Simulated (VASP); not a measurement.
Set up this calculation in VASP 6.6.1, as the native input.

```
Task                   : band structure
Functional             : revTPSS
Potentials or basis    : VASP PAW PBE potentials, release 64 (Au, In_d)
Cutoff                 : 520 eV
k mesh                 : 7 × 7 × 7
Occupations            : fermi-dirac, width 0.05 eV
Spin                   : no spin polarisation
Further INCAR settings : ALGO = Normal; EDIFF = 1e-06
```

The structure of In2Au lies in POSCAR:

```
In2Au
1.0
    0.0000000000      3.2510000000      3.2510000000
    3.2510000000      0.0000000000      3.2510000000
    3.2510000000      3.2510000000      0.0000000000
Au In
1 2
Direct
    0.0000000000      0.0000000000      0.0000000000
    0.7500000000      0.7500000000      0.7500000000
    0.2500000000      0.2500000000      0.2500000000
```

The input as run:

INCAR

```
SYSTEM = In2Au
ALGO = Normal
EDIFF = 1E-6
ENCUT = 520
ISIF = 2
ISMEAR = -1
LASPH = .TRUE.
LCHARG = .FALSE.
LMAXMIX = 4
LMIXTAU = .TRUE.
LREAL = .FALSE.
LWAVE = .FALSE.
METAGGA = RTPSS
NELM = 60
PREC = Accurate
SIGMA = 0.05
```

KPOINTS

```
k-points
0
G
  7 7 7
  0 0 0
```

KPOINTS_OPT

```
path GXWKGLUWLK,UX
20
line-mode
reciprocal
 0.0000000000  0.0000000000  0.0000000000  G
 0.5000000000  0.0000000000  0.5000000000  X

 0.5000000000  0.0000000000  0.5000000000  X
 0.5000000000  0.2500000000  0.7500000000  W

 0.5000000000  0.2500000000  0.7500000000  W
 0.3750000000  0.3750000000  0.7500000000  K

 0.3750000000  0.3750000000  0.7500000000  K
 0.0000000000  0.0000000000  0.0000000000  G

 0.0000000000  0.0000000000  0.0000000000  G
 0.5000000000  0.5000000000  0.5000000000  L

 0.5000000000  0.5000000000  0.5000000000  L
 0.6250000000  0.2500000000  0.6250000000  U

 0.6250000000  0.2500000000  0.6250000000  U
 0.5000000000  0.2500000000  0.7500000000  W

 0.5000000000  0.2500000000  0.7500000000  W
 0.5000000000  0.5000000000  0.5000000000  L

 0.5000000000  0.5000000000  0.5000000000  L
 0.3750000000  0.3750000000  0.7500000000  K

 0.6250000000  0.2500000000  0.6250000000  U
 0.5000000000  0.0000000000  0.5000000000  X
```

Potentials or basis: VASP PAW PBE potentials, release 64 (Au, In_d).

Run with:

```sh
$ cat potpaw_PBE.64/Au/POTCAR potpaw_PBE.64/In_d/POTCAR > POTCAR
$ mpirun -np 1 vasp_std > vasp.out
```

It gave:

```json
{"Pressure": "1.1 GPa", "Band gap along the path": "none (metal or under the smearing width)"}
```

Caveat: the PAW data sets were made with another functional, which shifts forces and pressure a little; spin-orbit coupling is left out, which moves the levels of the heavy elements.

Wall time 9.7 min on 1 thread of AMD EPYC 9R45 96-Core Processor (Zen 5), with other jobs on the host, peak memory 0.2 GiB.
